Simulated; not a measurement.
A plane-wave DFT run (scalar-relativistic PAW potentials unless the input names others): input and command.

```yaml
crystal:
  lattice:
    - [0.0, 3.7042313658, 3.7042313658]
    - [3.7042313658, 0.0, 3.7042313658]
    - [3.7042313658, 3.7042313658, 0.0]
  atoms:
    - { symbol: Sc, position: [0.0, 0.0, 0.0] }
    - { symbol: Sc, position: [0.25, 0.25, 0.25] }
    - { symbol: Ir, position: [0.625, 0.625, 0.625] }
    - { symbol: Ir, position: [0.125, 0.625, 0.625] }
    - { symbol: Ir, position: [0.625, 0.625, 0.125] }
    - { symbol: Ir, position: [0.625, 0.125, 0.625] }
basis:
  ecutwfc: 420
kpoints:
  mp_grid: { grid: [10, 10, 10] }
hamiltonian:
  xc: pbe
scf:
  occupations: { method: gaussian, width: 0.1 }
  algorithm: direct_min
output:
  forces: true
  eigenvalues: true
  stress: true
relax:
  adjacent_minimum: "off"
  f_tol: 0.01
  max_steps: 80
  cell: { stress_tol: 0.05 }
```

```bash
dft run input.yaml --threads 1 --pin off --max-ram 2560MiB --backend cpu --events-out ev --progress --plain --runs-dir out
```

Abridged log:
```
Basis set: ecut = 420 eV, 1989 PW (Γ), exchange–correlation on 72×72×72 points (8 copies of the dense FFT grid, shifted against one another)
Bands: 54, of which v1, the nominal top of the filled ones, is band 45 counted from 1 (44 counted from 0)
Symmetry: 48 space group operations
k-points: 47 of 1000
SCF iter   1: F=—  HF=-52017.317264 eV  |F-HF|=—  |Δ(HF+E_count)|=         —  Δρ=3.85e-3  dr2=8.05e-3  ethr=1.77e-3  ⟨swp⟩=5.1  Hψ=9661  notcnv=0
SCF iter   2: F=—  HF=-52017.320095 eV  |F-HF|=—  |Δ(HF+E_count)|=   2.83e-3  Δρ=9.44e-4  dr2=1.25e-3  ethr=8.94e-6  ⟨swp⟩=3.1  Hψ=6537  notcnv=0
SCF iter   3: F=—  HF=-52017.319927 eV  |F-HF|=—  |Δ(HF+E_count)|=   1.68e-4  Δρ=4.11e-4  dr2=1.71e-4  ethr=1.39e-6  ⟨swp⟩=3.3  Hψ=6035  notcnv=0
SCF iter   4: F=—  HF=-52017.319862 eV  |F-HF|=—  |Δ(HF+E_count)|=   6.49e-5  Δρ=9.94e-5  dr2=1.99e-5  ethr=1.90e-7  ⟨swp⟩=3.0  Hψ=4826  notcnv=0
SCF iter   5: F=—  HF=-52017.319860 eV  |F-HF|=—  |Δ(HF+E_count)|=   2.19e-6  Δρ=2.80e-5  dr2=8.11e-7  ethr=6.75e-10  ⟨swp⟩=4.6  Hψ=11042  notcnv=0
SCF iter   6: F=-52017.319860 eV  HF=-52017.319860 eV  |F-HF|=7.64e-10  |Δ(HF+E_count)|=   3.17e-7  Δρ=1.15e-6  dr2=1.04e-9  ethr=3.27e-10  ⟨swp⟩=3.3  Hψ=5465  notcnv=0
SCF 1 converged in 6 iterations: F = -52017.319860 eV  dr2 = 1.04e-9
  Residual-converged pass: ⟨swp⟩=3.1  Hψ=6269  notcnv=0  max |occ|·‖R‖ = 6.7e-6 eV (tolerance 6.7e-6 eV) dr2=1.59e-9  dr2_onsite=1.40e-10  max |Δocc| = 4.6e-9
relax step   1: F+E_penalty+E_count = -52017.31985986 eV  Δ(F+E_penalty+E_count) = +0.000e0 eV  max|allowed force component| = 1.079e-17 eV/Å  Δτ_max = 0.0000 Å  P = -0.472 GPa  Ω = 101.654 Å³  (6 SCF iters, dr2 threshold 1.00e-7 eV, accepted)
Crystal: 6 atoms, lattice volume = 101.070 Å³
Initial density: handed on by an earlier stage of this run
Initial wavefunctions: those handed on with the density
SCF iter   1: F=—  HF=-52017.319906 eV  |F-HF|=—  |Δ(HF+E_count)|=         —  Δρ=1.14e-3  dr2=3.38e-3  ethr=2.47e-6  ⟨swp⟩=5.3  Hψ=13154  notcnv=0
SCF iter   2: F=—  HF=-52017.319607 eV  |F-HF|=—  |Δ(HF+E_count)|=   2.99e-4  Δρ=5.33e-4  dr2=5.99e-4  ethr=2.47e-6  ⟨swp⟩=3.3  Hψ=5412  notcnv=0
   ...
SCF iter   4: F=—  HF=-52017.320275 eV  |F-HF|=—  |Δ(HF+E_count)|=   6.28e-7  Δρ=1.56e-6  dr2=2.16e-9  ethr=1.76e-9  ⟨swp⟩=2.1  Hψ=4686  notcnv=0
SCF iter   5: F=—  HF=-52017.320275 eV  |F-HF|=—  |Δ(HF+E_count)|=   1.50e-9  Δρ=4.29e-7  dr2=2.39e-10  ethr=2.57e-12 (applied; sched 2.40e-12)  ⟨swp⟩=4.5  Hψ=7113  notcnv=0
SCF iter   6: F=—  HF=-52017.320275 eV  |F-HF|=—  |Δ(HF+E_count)|=  2.91e-11  Δρ=2.08e-7  dr2=4.11e-11  ethr=1.73e-12 (applied; sched 1.00e-12)  ⟨swp⟩=2.1  Hψ=4688  notcnv=0
SCF iter   7: F=-52017.320275 eV  HF=-52017.320275 eV  |F-HF|=7.28e-12  |Δ(HF+E_count)|=  7.28e-12  Δρ=3.04e-8  dr2=2.29e-12  ethr=1.66e-12 (applied; sched 1.00e-12)  ⟨swp⟩=2.0  Hψ=4681  notcnv=0
SCF 3 converged in 7 iterations: F = -52017.320275 eV  dr2 = 2.29e-12
  Residual-converged pass: ⟨swp⟩=3.0  Hψ=5191  notcnv=0  max |occ|·‖R‖ = 1.6e-7 eV (tolerance 1.6e-7 eV) dr2=2.79e-12  dr2_onsite=6.59e-14  max |Δocc| = 4.6e-10
relax step   3: F+E_penalty+E_count = -52017.32027484 eV  Δ(F+E_penalty+E_count) = -4.150e-4 eV  max|allowed force component| = 2.429e-17 eV/Å  Δτ_max = 0.0000 Å  P = -0.003 GPa  Ω = 101.433 Å³  energy of the carried Pulay correction = +8.640e-5 eV  (7 SCF iters, accepted)
Initial wavefunctions: pseudopotential atomic-orbital guess (no wavefunctions were taken with the density)
SCF iter   1: F=—  HF=-52017.320191 eV  |F-HF|=—  |Δ(HF+E_count)|=         —  Δρ=5.87e-6  dr2=6.48e-9  ethr=1.09e-7  ⟨swp⟩=12.0  Hψ=21275  notcnv=0
SCF iter   2: F=—  HF=-52017.320191 eV  |F-HF|=—  |Δ(HF+E_count)|=   5.73e-8  Δρ=1.91e-6  dr2=3.27e-9  ethr=7.20e-12  ⟨swp⟩=5.4  Hψ=9158  notcnv=0
SCF iter   3: F=—  HF=-52017.320191 eV  |F-HF|=—  |Δ(HF+E_count)|=  9.90e-10  Δρ=8.10e-7  dr2=6.44e-10  ethr=3.63e-12  ⟨swp⟩=3.6  Hψ=6267  notcnv=0
SCF iter   4: F=-52017.320191 eV  HF=-52017.320191 eV  |F-HF|=2.18e-11  |Δ(HF+E_count)|=  2.33e-10  Δρ=1.08e-8  dr2=4.81e-14  ethr=1.66e-12 (applied; sched 1.00e-12)  ⟨swp⟩=2.0  Hψ=4681  notcnv=0
SCF 4 converged in 4 iterations: F = -52017.320191 eV  dr2 = 4.81e-14
  Residual-converged pass: ⟨swp⟩=3.0  Hψ=5481  notcnv=0  max |occ|·‖R‖ = 1.6e-7 eV (tolerance 1.6e-7 eV) dr2=6.67e-14  dr2_onsite=1.37e-14  max |Δocc| = 1.1e-12
SCF converged after 4 iterations
Stability not checked: this state was not tested for a lower state beside it, because a direct minimisation reached the state, and no test of it is asked (direct_minimisation; see scf.lower_state_search)
Free energy (F): -52017.320191 eV
Harris-Foulkes:  -52017.320191 eV  (|F-HF|=2.18e-11)
Internal energy: -52017.300397 eV  (E = F + TS)
E sigma→0 (E₀):  -52017.310294 eV
Entropy (-TS):   -0.019794 eV (-3.299 meV/atom)
Fermi energy:    18.732006 eV
--- Forces (eV/Å), atoms counted from 1 ---
  atom   1  Sc     0.00000000     0.00000000     0.00000000
  atom   2  Sc     0.00000000     0.00000000     0.00000000
  atom   3  Ir     0.00000000     0.00000000     0.00000000
  atom   4  Ir     0.00000000     0.00000000     0.00000000
  atom   5  Ir     0.00000000     0.00000000     0.00000000
  atom   6  Ir     0.00000000     0.00000000     0.00000000
--- Stress (GPa, compression-positive) ---
       -0.001987       0.000000       0.000000
        0.000000      -0.001987       0.000000
        0.000000       0.000000      -0.001987
  P = ⅓ Tr σ = -0.0020 GPa (-0.020 kbar)
--- Relaxed structure (3 steps of the walk, 2 accepted, 1 SCFs on fresh bases) ---
  F+E_penalty+E_count = -52017.32019107 eV   max|allowed force component| = 2.737e-17 eV/Å   (the final SCF, on the basis selected at the relaxed cell)
  cell:  # Å, volume = 101.4330 Å³
    - [0.0, 3.70154588, 3.70154588]
    - [3.70154588, 0.0, 3.70154588]
    - [3.70154588, 3.70154588, 0.0]
  atoms:
    - { symbol: Sc, position: [0.0, 0.0, 0.0] }
    - { symbol: Sc, position: [0.25, 0.25, 0.25] }
    - { symbol: Ir, position: [0.62499999, 0.62499999, 0.62499999] }
    - { symbol: Ir, position: [0.125, 0.62499999, 0.62499999] }
    - { symbol: Ir, position: [0.62499999, 0.62499999, 0.125] }
    - { symbol: Ir, position: [0.62499999, 0.125, 0.62499999] }
```

Apart from outputs and empty bands, the input differs from a reference run on usual settings in scf.algorithm: not typed → "direct_min". The reference, at the same start, ended its own course with a relaxed volume of 16.91 Å³/atom, pressure 0.00 GPa, largest force 0.000 eV/Å, no gap on the mesh. This run converged in 21 SCF iterations over all its steps (reference: 25) with an energy at zero smearing within 0.01 meV/atom of the reference's, a relaxed volume of 16.91 Å³/atom, pressure 0.00 GPa, largest force 0.000 eV/Å, no gap on the mesh.

The run took 2.8 min on 1 thread of Intel(R) Xeon(R) Platinum 8375C CPU @ 2.90GHz (Ice Lake), with other jobs on the host, peak memory 1 GiB.